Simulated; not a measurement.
The system is LuBi.

```
Bi Lu
1.0
     0.00000    3.10197    3.10197
     3.10197    0.00000    3.10197
     3.10197    3.10197    0.00000
Bi Lu
1 1
Direct
  0.00000 0.00000 0.00000
  0.50000 0.50000 0.50000
```

The cell comes from a database or a generator and needn't be the stable form of this composition.

| Quantity | Value |
| --- | --- |
| Program | unnamed code |
| Task | relaxation of cell and atoms |
| Functional | PBE |
| Dispersion | D3(BJ) |
| Potentials or basis | built-in PAW |
| Cutoff | 420 eV (not typed: the program's choice for these potentials) |
| k mesh | 8 × 8 × 8 |
| Occupations | fermi-dirac, width 0.05 eV |
| Spin | no spin polarisation |

At the start: volume 29.85 Å³/atom.

Problem. Where does the relaxation end?

Solution. It ends after 4 steps and the volume is 29.12 Å³/atom (-2.4 %); space group Fm-3m (No. 225, to 0.05 Å).

Step by step:
| step | energy change (eV) | largest force (eV/Å) | volume (Å³) |
| --- | --- | --- | --- |
| 1 | 0.0000 | 0.0000 | 59.70 |
| 2 | -0.0044 | 0.0000 | 57.22 |
| 3 | -0.0073 | 0.0000 | 58.23 |
| 4 | -0.0070 | 0.0000 | 58.23 |

Final structure:
```
Bi Lu
1.0
     0.00000    3.07644    3.07644
     3.07644    0.00000    3.07644
     3.07644    3.07644    0.00000
Bi Lu
1 1
Direct
  0.00000 0.00000 0.00000
  0.50000 0.50000 0.50000
```

Caveat: the plane-wave basis is chosen anew once the cell has moved, so the energies of steps on either side of that aren't comparable; pairwise dispersion overbinds metals, which lowers pressure and volume.

Cost: the PBE+D3(BJ) cell relaxation behind this (2 atoms in its input) needed 5.2 s on 2 threads of Arm Neoverse V2, with a peak memory of 0.37 GiB. Launch command: `dft run input.yaml --threads 2 --pin off --max-ram 5632MiB --backend cpu --events-out ev --progress --plain --runs-dir out`. The host was shared with other jobs. The program was a development build.
